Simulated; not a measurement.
# PbS: the effect of functional

The system is PbS.

```
CELL_PARAMETERS angstrom
2.07995 -5.99130 0.00000
2.07995 5.99130 0.00000
0.00000 0.00000 4.27932
ATOMIC_POSITIONS crystal
Pb 0.13056 0.86944 0.25000
Pb 0.86944 0.13056 0.75000
S 0.35480 0.64520 0.25000
S 0.64520 0.35480 0.75000
```

Measurements of this composition are mostly on another form, of space group No. 225.

Alike in all runs:

| Quantity | Value |
| --- | --- |
| Program | unnamed code |
| Task | band structure |
| Potentials or basis | all-electron LAPW, scalar-relativistic |
| Cutoff | 202 eV (chosen from the basis error) |
| Basis error allowed | 0.002 eV/atom |
| k mesh | 7 × 7 × 6 |
| Occupations | fermi-dirac, width 0.05 eV |
| Spin | no spin polarisation |

| functional | gap on the mesh (eV) | pressure (GPa) | largest force (eV/Å) |
| --- | --- | --- | --- |
| LDA | 1.11 | -3.5 | 0.11 |
| PBEsol | 1.16 | -1.9 | 0.03 |
| r2SCAN | ? | ? | ? |

What does the run with functional r2SCAN give?

gap on the mesh 1.53 eV; pressure 0.0 GPa; largest force 0.04 eV/Å.

Caveats: spin-orbit coupling is left out, which as a rule narrows the gap of such compounds by several tenths of an eV.

Runs at the PBE level aren't shown here.

Wall times with 4 atoms in the input: PBEsol band structure, 30 s; LDA band structure, 31 s; r2SCAN band structure, 39 s. They ran on 2 threads of AMD EPYC 7R13 (Zen 3). The times give a sense of scale, and aren't a controlled comparison. The hosts were shared with other jobs. The program was a development build.
